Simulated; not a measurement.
MgSe:

```
Se Mg
1.0
     4.22147    0.00000    0.00000
    -2.11073    3.65590    0.00000
     0.00000    0.00000    6.81672
Se Mg
2 2
Direct
  0.33333 0.66667 0.37669
  0.66667 0.33333 0.87669
  0.33333 0.66667 0.99831
  0.66667 0.33333 0.49831
```

The cell comes from a database or a generator and needn't be the stable form of this composition.

Base run:

* Program: an electronic-structure code
* Functional: PBE0
* Potentials or basis: built-in PAW
* Cutoff: 420 eV (not typed: the program's choice for these potentials)
* k mesh: 6 × 6 × 4
* Occupations: fermi-dirac, width 0.05 eV
* Spin: no spin polarisation

Its results: band gap on the k mesh 4.29 eV, direct; pressure 0.1 GPa; largest force 0.011 eV/Å.

Question: The run is repeated on the same cell with these changes: functional from PBE0 to HSE06. What comes out?

Answer: Band gap on the k mesh 3.64 eV, direct; pressure 0.1 GPa; largest force 0.010 eV/Å.

Caveats: the PAW data sets come from PBE, with cores solved anew for the run's functional, which leaves a small shift of forces and pressure; the thresholds are loose for stress.

Wall-clock times with 4 atoms in the input: PBE0 band structure, 79 s; HSE06 band structure, 82 s. They ran on one NVIDIA H100 GPU, with 2 threads of AMD EPYC 7R13 (Zen 3). This isn't a like-for-like benchmark. The hosts were shared with other jobs. The program was a development build.
